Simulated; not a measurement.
Input and command of a calculation (plane waves; scalar-relativistic PAW potentials unless the input names others):

```yaml
crystal:
  lattice:
    - [-1.5551654286, 1.5551654286, 8.4103265721]
    - [1.5551654286, -1.5551654286, 8.4103265721]
    - [1.5551654286, 1.5551654286, -8.4103265721]
  atoms:
    - { symbol: B, position: [0.3438789441, 0.3438789441, 0.0] }
    - { symbol: B, position: [0.0938789441, 0.5938789441, 0.5] }
    - { symbol: B, position: [0.4061210559, 0.9061210559, 0.5] }
    - { symbol: B, position: [0.6561210559, 0.6561210559, 0.0] }
    - { symbol: W, position: [0.1970387349, 0.1970387349, 0.0] }
    - { symbol: W, position: [0.9470387349, 0.4470387349, 0.5] }
    - { symbol: W, position: [0.5529612651, 0.0529612651, 0.5] }
    - { symbol: W, position: [0.8029612651, 0.8029612651, 0.0] }
basis:
  ecutwfc: 420
kpoints:
  mp_grid: { grid: [16, 16, 16] }
hamiltonian:
  xcs: pbe
scf:
  occupations: { method: gaussian, width: 0.1 }
  max_iter: 100
output:
  forces: true
  eigenvalues: true
  stress: true
```

```bash
dft run input.yaml --threads 2 --pin off --max-ram 5120MiB --backend cpu --events-out ev --progress --plain --runs-dir out
```

Task: Will this input run?

Result: The program refuses it, because of a misspelt key (the key hamiltonian.xc typed as xcs). With the key spelt rightly it is accepted.

Abridged log:
```
Error: YAML parse error: error: line 20 column 3: unknown field `xcs`, expected one of xc, dispersion, noncollinear_xc, pseudopotentials, hubbard, deformation_potential_offset, integrals
  --> <input>:20:3
   |
18 |   mp_grid: { grid: [16, 16, 16] }
19 | hamiltonian:
20 |   xcs: pbe
   |   ^ unknown field `xcs`, expected one of xc, dispersion, noncollinear_xc, pseudopotentials, hubbard, deformation_potential_offset, integrals
21 | scf:
22 |   occupations: { method: gaussian, width: 0.1 }
   |
```